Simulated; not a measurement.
**What a change of settings does to a run on YZn**

The cell is the one relaxed in the Materials Project (mp-2516), not relaxed further here; entries there can be hypothetical.

First run: DFT, PBEsol, all-electron LAPW, non-relativistic.

Command: `dft run input.yaml --threads 1 --pin off --max-ram 2048MiB --backend cpu --events-out ev --progress --plain --runs-dir out` The run took about 13 s on 1 thread of a shared machine.

```yaml
crystal:
  lattice:
    - [3.56236652, 0.0, 0.0]
    - [0.0, 3.56236652, 0.0]
    - [0.0, 0.0, 3.56236652]
  atoms:
    - { symbol: "Y", position: [0.0, 0.0, 0.0] }
    - { symbol: Zn, position: [0.5, 0.5, 0.5] }
kpoints:
  mp_grid: { grid: [10, 10, 10] }
  band_path:
    path:
      - [0.0, 0.0, 0.0]
      - [0.0, 0.5, 0.0]
      - [0.5, 0.5, 0.0]
      - [0.0, 0.0, 0.0]
      - [0.5, 0.5, 0.5]
      - [0.0, 0.5, 0.0]
      - [0.5, 0.5, 0.5]
      - [0.5, 0.5, 0.0]
    npoints: 5
scf:
  occupations: { method: fermi_dirac, width: 0.05 }
hamiltonian:
  xc: pbesol
  pseudopotentials:
    kind: all_electron
    lapw: { basis_error: 0.0005 }
    relativity: none
output:
  forces: true
  stress: true
  eigenvalues: true
```

Result: converged; pressure -1.32 GPa; 10 SCF iterations.

Spin polarisation is left out, and whether a magnetic state lies lower isn't shown here.

A second input differs as follows:

```diff
@@ -22,4 +22,5 @@
 scf:
   occupations: { method: fermi_dirac, width: 0.05 }
+  max_iter: 75
 hamiltonian:
   xc: pbesol
@@ -32,3 +33,4 @@
   stress: true
   eigenvalues: true
+ENCUT: 60
```

Question: What is wrong with it, and what does the program do?

Answer: The fault is a keyword of another program. The run refused before any iteration. The log ends:
```
Error: YAML parse error: error: line 35 column 1: unknown field `ENCUT`, expected one of crystal, accuracy, basis, kpoints, hamiltonian, magnetization, projection, total_charge, correlation, batch, efield, external_charges, scf, relax, neb, saddle, md, ramp, phonons, dielectric, real_time, elastic, magnetic_configurations, gw, evaluate, workflow, output, checkpoint, execution
  --> <input>:35:1
   |
33 |   stress: true
34 |   eigenvalues: true
35 | ENCUT: 60
   | ^ unknown field `ENCUT`, expected one of crystal, accuracy, basis, kpoints, hamiltonian, magnetization, projection, total_charge, correlation, batch, efield, external_charges, scf, relax, neb, saddle, md, ramp, phonons, dielectric, real_time, elastic, magnetic_configurations, gw, evaluate, workflow, output, checkpoint, execution
```
